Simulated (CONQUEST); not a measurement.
The system is HgS.

```
CELL_PARAMETERS angstrom
4.13778 0.00000 0.00000
0.00000 4.13778 0.00000
0.00000 0.00000 5.85170
ATOMIC_POSITIONS crystal
Hg 0.00000 0.00000 0.00000
Hg 0.50000 0.50000 0.50000
S 0.00000 0.50000 0.25000
S 0.50000 0.00000 0.75000
```

Measurements of this composition are mostly on another form, of space group No. 152.

- Program: CONQUEST 1.3
- Task: single point
- Functional: PBE
- Potentials or basis: PseudoDojo NC PBE, SZP, grid cutoff 120 Ha
- k mesh: 7 × 7 × 5
- Occupations: fermi-dirac, width 0.05 eV
- Spin: no spin polarisation

On this cell: pressure 6.4 GPa; largest force zero by symmetry; band gap on the k mesh none (metal or under the smearing width).

The same run follows on a disturbed copy (atoms moved at random, drawn with an rms of 0.05 Å):

```
CELL_PARAMETERS angstrom
4.13778 0.00000 0.00000
0.00000 4.13778 0.00000
0.00000 0.00000 5.85170
ATOMIC_POSITIONS crystal
Hg 0.49378 0.50311 0.50245
Hg 0.99378 0.00311 0.00245
S 0.00611 0.49929 0.24575
S 0.50611 0.99929 0.74575
```

Question: What does the disturbed cell give?

Answer: The energy (extrapolated to zero smearing) moves by +5.1 meV/atom; pressure 6.6 GPa; largest force 0.301 eV/Å; band gap on the k mesh none (metal or under the smearing width).

Forces in eV/Å, atoms in the order of the input:
```
Hg   0.223 -0.088 -0.180
Hg   0.223 -0.088 -0.180
S   -0.221  0.096  0.181
S   -0.221  0.096  0.181
```

The forces don't sum to zero, so they hold noise of the program's grid.

Caveats: the atomic basis is small; the box holds several primitive cells, so bands are folded and the points are those of the box's own zone; the basis of atomic orbitals isn't converged, which shifts pressures, moduli and gaps.

Timing: two timed runs behind this (PBE single point) needed 13 s of wall time each, on one thread of Intel Xeon 6975P-C (Granite Rapids). Launch command: `Conquest`. The hosts were shared, so the times are rough.
